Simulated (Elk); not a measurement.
## YRh: eigenvalues along the path

```yaml
crystal:
  lattice:
    - [3.41785, 0.00000, 0.00000]
    - [0.00000, 3.41785, 0.00000]
    - [0.00000, 0.00000, 3.41785]
  atoms:
    - { symbol: Y, position: [0.50000, 0.50000, 0.50000] }
    - { symbol: Rh, position: [0.00000, 0.00000, 0.00000] }
```

Atoms are numbered in the order listed.

Structure from Materials Project entry mp-191 (possibly hypothetical), not relaxed further.

Method: DFT, PBE, all-electron APW+lo, Dirac cores, scalar-relativistic bands with second-variational spin-orbit coupling (Elk 11.2.3 with local patches).

Sampling and basis: a Γ-centred 8×8×8 k mesh, Fermi–Dirac smearing of 0.0816 eV, R·Kmax = 8 on the mean sphere radius, lmax = 10, no spin polarisation; no run of a second program bears this one out, and levels, gaps and moments can depend on Elk's basis and start; second-variational spin–orbit splittings of p shells run somewhat low.

Path points, in fractions of the reciprocal vectors: Γ (0.000, 0.000, 0.000), X (0.000, 0.500, 0.000), M (0.500, 0.500, 0.000), R (0.500, 0.500, 0.500). Levels in eV from the Fermi level, one of each degenerate spinor pair; bands 13 to 43, counted from the lowest band of the run. The gap is zero.

```
# k(1/Å) point b13 b15 b17 b19 b21 b23 b25 b27 b29 b31 b33 b35 b37 b39 b41 b43
0.000 Γ -21.48 -21.48 -5.82 -3.83 -3.83 -1.71 -1.71 -1.49 2.25 2.25 5.89 5.89 6.01 7.64 8.22 8.22
0.306 - -21.57 -21.47 -5.31 -3.64 -3.51 -1.75 -1.69 -1.47 1.85 2.33 4.35 4.49 5.73 6.84 9.86 10.18
0.613 - -21.73 -21.45 -4.01 -3.17 -2.83 -1.83 -1.70 -1.35 0.97 1.59 2.88 2.99 5.32 6.28 12.80 13.11
0.919 X -21.79 -21.45 -3.03 -2.85 -2.41 -1.87 -1.70 -1.26 0.45 0.46 2.34 2.44 5.12 7.04 13.07 13.35
1.149 - -21.81 -21.48 -3.12 -2.78 -2.64 -1.92 -1.55 -1.29 0.29 0.89 2.59 2.85 5.16 7.04 12.71 13.01
1.379 - -21.85 -21.52 -3.50 -3.24 -2.23 -2.10 -1.92 -0.26 0.09 1.85 2.73 3.86 5.26 6.95 11.30 11.92
1.609 - -21.91 -21.53 -3.87 -3.59 -2.51 -2.40 -1.10 0.07 1.03 2.31 2.75 4.91 5.35 6.72 10.54 11.38
1.838 M -21.94 -21.53 -4.01 -3.71 -2.63 -2.52 -0.65 0.26 1.80 1.81 2.92 5.38 5.40 6.70 10.62 11.27
2.163 - -21.88 -21.53 -3.81 -3.46 -2.46 -2.23 -1.35 -0.63 1.39 2.13 2.68 4.51 5.41 6.70 10.37 11.70
2.488 - -21.73 -21.53 -4.06 -3.20 -2.57 -2.11 -1.81 -1.53 1.71 2.19 2.31 3.57 5.53 7.21 9.84 12.76
2.813 - -21.56 -21.49 -5.26 -3.59 -3.49 -1.81 -1.71 -1.44 2.01 2.27 3.98 4.38 5.77 7.82 9.00 10.13
3.138 Γ -21.48 -21.48 -5.82 -3.83 -3.83 -1.71 -1.71 -1.49 2.25 2.25 5.89 5.89 6.01 7.64 8.22 8.22
3.457 - -21.53 -21.52 -5.28 -3.55 -3.55 -1.81 -1.74 -1.44 2.15 2.17 3.89 5.05 5.07 8.68 8.98 9.34
3.775 - -21.65 -21.63 -3.94 -2.87 -2.87 -2.10 -2.06 -1.76 2.22 2.22 3.00 3.73 3.79 9.73 9.93 10.03
4.093 - -21.77 -21.76 -2.83 -2.44 -2.40 -2.26 -2.09 -2.05 1.54 1.65 3.96 3.96 4.63 9.15 10.47 10.53
4.412 - -21.86 -21.86 -2.78 -2.48 -2.41 -1.51 -1.51 -1.25 0.27 0.37 5.58 5.60 6.21 7.46 10.02 10.11
4.730 R -21.90 -21.90 -2.44 -2.44 -2.33 -1.07 -0.89 -0.89 -0.59 -0.59 5.02 6.88 6.88 8.94 9.16 9.16
4.990 - -21.89 -21.86 -2.68 -2.53 -2.39 -1.61 -1.42 -0.60 -0.30 0.22 5.63 5.93 6.24 8.39 8.53 10.51
5.250 - -21.87 -21.74 -2.99 -2.76 -2.39 -2.20 -1.84 -0.21 -0.07 1.18 3.87 5.25 6.71 7.98 8.39 11.77
5.510 - -21.83 -21.60 -3.05 -2.87 -2.62 -2.23 -1.91 -0.51 0.11 1.91 2.26 4.97 5.06 7.40 11.10 11.88
5.770 - -21.81 -21.49 -3.00 -2.82 -2.71 -1.98 -1.59 -1.25 0.29 1.00 2.29 3.27 5.14 7.07 12.74 12.96
6.030 X -21.79 -21.45 -3.03 -2.85 -2.41 -1.87 -1.70 -1.26 0.45 0.46 2.34 2.44 5.12 7.04 13.07 13.35
7.330 R -21.90 -21.90 -2.44 -2.44 -2.33 -1.07 -0.89 -0.89 -0.59 -0.59 5.02 6.88 6.88 8.94 9.16 9.16
7.636 - -21.91 -21.82 -2.72 -2.59 -2.46 -2.27 -0.61 -0.42 -0.32 0.11 5.05 6.27 6.83 8.11 8.21 9.96
7.943 - -21.93 -21.63 -3.56 -3.37 -2.62 -2.52 -0.64 0.26 0.89 0.93 3.43 6.42 6.45 6.74 9.04 10.45
8.249 M -21.94 -21.53 -4.01 -3.71 -2.63 -2.52 -0.65 0.26 1.80 1.81 2.92 5.38 5.40 6.70 10.62 11.27
```

The Elk run behind this (2 atoms in its input) took 6.2 min (wall time) on one thread (processor not recorded). Launch command: `OMP_NUM_THREADS=1 elk`.
